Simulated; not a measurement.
# Ga2AsP: the effect of functional

Crystal: Ga2AsP.

```
As Ga P
1.0
     1.95192    1.12694    6.37419
    -1.95192    1.12694    6.37419
     0.00000   -2.25388    6.37419
As Ga P
1 2 1
Direct
  0.87507 0.87507 0.87507
  0.49751 0.49751 0.49751
  0.00244 0.00244 0.00244
  0.37498 0.37498 0.37498
```

The cell comes from a database or a generator and needn't be the stable form of this composition.

The cell isn't the ideal one: volume scaled by 0.98.

Alike in all runs:

- Program: an electronic-structure code
- Task: single point
- Potentials or basis: built-in PAW
- k mesh: 8 × 8 × 8
- Occupations: fermi-dirac, width 0.05 eV
- Spin: no spin polarisation

| functional | cutoff | gap on the mesh (eV) | pressure (GPa) | largest force (eV/Å) |
| --- | --- | --- | --- | --- |
| LDA | 420 eV (not typed: the program's choice for these potentials) | 0.94 | -1.0 | 0.02 |
| PBEsol | 420 eV (not typed: the program's choice for these potentials) | 1.06 | 1.2 | 0.04 |
| r2SCAN | 500 eV (not typed: the program's choice for these potentials) | ? | ? | ? |

Task: What does the run with functional r2SCAN give?

Result: gap on the mesh 1.57 eV; pressure 1.7 GPa; largest force 0.03 eV/Å.

Caveats: the PAW data sets come from PBE, with cores solved anew for the run's functional, which leaves a small shift of forces and pressure.

A k mesh can miss the band edges.

Runs at the PBE level aren't shown here.

Wall time of the runs with 4 atoms in the input: LDA single point, 8.7 s; PBEsol single point, 12 s; r2SCAN single point, 25 s. They ran on one thread of Intel Xeon at 2.3 GHz. Launch command: `dft run input.yaml --threads 1 --pin off --max-ram 3584MiB --backend cpu --events-out ev --progress --plain --runs-dir out`. Each time covers all that its run computed. The hosts were shared with other jobs. The program was a development build.
